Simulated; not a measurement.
Crystal: LuAs.

```
CELL_PARAMETERS angstrom
0.00000 2.83819 2.83819
2.83819 0.00000 2.83819
2.83819 2.83819 0.00000
ATOMIC_POSITIONS crystal
Lu 0.50000 0.50000 0.50000
As 0.00000 0.00000 0.00000
```

The cell is a database's computed one.

- Program: an electronic-structure code
- Task: relaxation of cell and atoms
- Functional: PBEsol
- Dispersion: D4
- Potentials or basis: all-electron LAPW, scalar-relativistic
- Basis error allowed: 0.001 eV/atom
- k mesh: 8 × 8 × 8
- Occupations: fermi-dirac, width 0.05 eV
- Spin: no spin polarisation

At the start: volume 22.86 Å³/atom.

**Question.** Where does the relaxation end?

**Answer.** Over 4 steps the energy falls by 15.1 meV/atom and the volume is 21.73 Å³/atom (-5.0 %); space group Fm-3m (No. 225, to 0.05 Å).

The path:
```csv
step,energy change (eV),largest force (eV/Å),volume (Å³)
1,0.0000,0.0000,45.73
2,-0.0299,0.0000,43.65
3,-0.0301,0.0000,43.45
4,-0.0301,0.0000,43.45
```

Final structure:
```yaml
crystal:
  lattice:
    - [0.00000, 2.79032, 2.79032]
    - [2.79032, 0.00000, 2.79032]
    - [2.79032, 2.79032, 0.00000]
  atoms:
    - { symbol: Lu, position: [0.50000, 0.50000, 0.50000] }
    - { symbol: As, position: [0.00000, 0.00000, 0.00000] }
```

The PBEsol+D4 cell relaxation behind this (2 atoms in its input) needed 39 s of wall time on one thread of Intel Xeon Platinum 8259CL (Skylake/Cascade Lake), with a peak memory of 0.51 GiB. Command: `dft run input.yaml --threads 1 --pin off --max-ram 3072MiB --backend cpu --events-out ev --progress --plain --runs-dir out`. The host was shared, so the time is rough. The program was a development build.
